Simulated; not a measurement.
**From the elastic tensor of AlGaAs$_{2}$ to moduli and sound speeds**

Method: DFT PBE, scalar-relativistic, plane waves, PAW. Cutoff 420 eV, 12×12×12 k-points (Γ-centred), fixed occupations. No spin polarisation.

Symmetry: R3m, No. 160, trigonal system. Conventional cell: a = 4.057 Å, b = 4.057 Å, c = 19.871 Å, α = 90.00°, β = 90.00°, γ = 120.00°. Around Al (site symmetry 3m) lie 4 As at 2.48 Å. Ga (site symmetry 3m) has 4 As at 2.49 Å as nearest neighbours. Around As (site symmetry 3m) lie 1 Al at 2.48 Å and 3 Ga at 2.49 Å. As (site symmetry 3m) is surrounded by 3 Al at 2.48 Å and 1 Ga at 2.49 Å.

Relaxed-ion constants (GPa, on the Cartesian axes of the calculation):
C11 = 124.8, C12 = 37.6, C13 = 29.8, C14 = -10.8, C22 = 124.8, C23 = 29.8, C24 = 10.8, C33 = 132.1, C44 = 35.6, C55 = 35.6, C56 = -10.8, C66 = 43.6 GPa; the others vanish.

Density 4.335 g/cm³; 4 atoms in 94.43 Å³.

The values that follow are for a polycrystal of randomly turned grains, by Hill's mean where one number stands.

With S = C⁻¹: B_V = (C11+C22+C33+2(C12+C13+C23))/9, G_V = (C11+C22+C33−C12−C13−C23+3(C44+C55+C66))/15, 1/B_R = S11+S22+S33+2(S12+S13+S23), 15/G_R = 4(S11+S22+S33−S12−S13−S23)+3(S44+S55+S66); Hill is their mean. Then v_l = √((B+4G/3)/ρ), v_t = √(G/ρ), v_m = [(2/v_t³+1/v_l³)/3]^(−1/3) and Θ = (ħ/k_B)·v_m·(6π²n/V)^(1/3) for n atoms in the volume V; E = 9BG/(3B+G), ν = (3B−2G)/(2(3B+G)) and A^U = 5G_V/G_R + B_V/B_R − 6.

```
Bulk modulus, Voigt / Reuss / Hill          : 64.0 / 64.0 / 64.0 GPa
Shear modulus, Voigt / Reuss / Hill         : 41.9 / 38.5 / 40.2 GPa
Young's modulus                             : 100 GPa
Poisson ratio                               : 0.240
Pugh ratio B/G                              : 1.59
Universal anisotropy index                  : 0.44
Longitudinal and transverse sound speeds    : 5209 and 3046 m/s
Debye temperature from the mean sound speed : 351 K
```

Whether AlGaAs2 exists in this form wasn't checked.

Cost: 1 run of about 28 core-minutes, on Intel Xeon 6975P-C (Granite Rapids) (shared hosts).

The elastic anisotropy lies almost entirely in shear: the Voigt and Reuss bulk moduli coincide at 64.0 GPa, whereas the shear bounds separate to 41.9 and 38.5 GPa. This is the behaviour of a cubic crystal, and it suggests that the tensor is essentially that of zincblende viewed along a body diagonal, with Al/Ga ordering only a weak perturbation. The nearly equal Al–As and Ga–As bond lengths fit this picture, since they leave little internal strain.

In a tetrahedral network, shears that mainly bend bonds meet less resistance than those that also stretch them, which explains why C44 lies below C66. The sizeable C14 follows from the same rotated geometry and is no sign of strong ordering effects.

The bulk modulus is lower than is well established for GaAs and AlAs, probably because PBE overestimates the bond lengths and so softens the lattice. The constants satisfy the elastic stability conditions for small homogeneous strains, but this doesn't exclude phonon instabilities at finite wavevector.
